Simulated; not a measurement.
## LiHg under changes of volume

One of the cells (17.757 Å³/atom); the others are scaled copies at fixed shape and fractional positions:

```
Hg Li
1.0
     3.28700    0.00000    0.00000
     0.00000    3.28700    0.00000
     0.00000    0.00000    3.28700
Hg Li
1 1
Direct
  0.50000 0.50000 0.50000
  0.00000 0.00000 0.00000
```

```yaml
Program: an electronic-structure code
Functional: PBE
Potentials_or_basis: built-in PAW
Cutoff: "420 eV (not typed: the program's choice for these potentials)"
k_mesh: 8 × 8 × 8
Occupations: fermi-dirac, width 0.05 eV
Spin: no spin polarisation
```

| volume (Å³/atom) | energy over the lowest point (meV/atom) | pressure (GPa) |
| --- | --- | --- |
| 16.692 | 28.85 | 4.8 |
| 17.047 | ? | ? |
| 17.402 | 12.37 | 2.8 |
| 17.757 | 7.04 | 2.0 |
| 18.112 | 3.17 | 1.3 |
| 18.467 | 0.84 | 0.7 |
| 18.822 | 0.00 | 0.0 |

Problem. What does the run at 17.047 Å³/atom give?

Solution. Energy over the lowest point 19.47 meV/atom; pressure 3.7 GPa.

Worked out: A Birch-Murnaghan fit of order 3 (a polynomial in V^(-2/3)) to the other rows has its minimum at 18.89 Å³/atom, just outside them, with B0 = V·E''(V) = 30 GPa and B' = 3.5. It gives 19.65 meV/atom at 17.047 Å³/atom, against the run's 19.47, and -dE/dV = 3.7 GPa, against 3.7.

Energies are extrapolated to zero smearing.

Timing: 7 timed runs behind this (PBE single point; inputs of 2 atoms) took 1.4 to 2 s of wall time each (median 1.7 s), on one thread of Intel Xeon at 2.3 GHz. Launch command: `dft run input.yaml --threads 1 --pin off --max-ram 3584MiB --backend cpu --events-out ev --progress --plain --runs-dir out`. The hosts were shared, so the times are rough. The program was a development build.
